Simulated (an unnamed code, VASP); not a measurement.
**One calculation of SiRu, two programs**

```xyz
2
Lattice="2.9130 0.0000 0.0000 0.0000 2.9130 0.0000 0.0000 0.0000 2.9130" Properties=species:S:1:pos:R:3 pbc="T T T"
Si    1.4565    1.4565    1.4565
Ru    0.0000    0.0000    0.0000
```

The cell comes from a database or a generator and needn't be the stable form of this composition.

Alike in both runs: task single point; functional r2SCAN; k mesh 14 × 14 × 14; occupations gaussian, width 0.1 eV; no spin polarisation.

|  | VASP | unnamed code |
| --- | --- | --- |
| version | VASP 6.6.1 | unnamed code |
| potentials or method | VASP PAW PBE potentials, release 64 (Si, Ru_pv) | scalar-relativistic, plane waves, PAW |
| plane-wave cutoff (eV) | 520 | 500 |
| valence electrons in the cell | 18 | 20 |

|  | VASP | unnamed code | unnamed code less VASP |
| --- | --- | --- | --- |
| gap on the k mesh at the Fermi level (eV) | none | none | - |
| pressure (GPa) | 0.8 | 0.0 | -0.82 |

A gap of «none» marks a metal or a gap that the smearing closes. With one functional, cell and mesh, what is left measures potentials, basis and numerics. The two sets of potentials don't hold the same shells in valence.

Caveats: the PAW data sets were made with another functional, which shifts forces and pressure a little (VASP).

Run times:

|  | VASP | unnamed code |
| --- | --- | --- |
| wall time | not given | 22 s |
| run on | 1 core | 1 thread |
| processor | AMD EPYC 7R43 (Zen 3) | Intel Xeon Platinum 8488C (Sapphire Rapids) |
| launch command | `mpirun -np 1 vasp_std > vasp.out` | `dft run input.yaml --threads 1 --pin off --max-ram 2560MiB --backend cpu --events-out ev --progress --plain --runs-dir out` |

Each run was timed once on a host shared with other jobs, which can slow it. A run may also have computed things that aren't shown. The unnamed code was a development build.
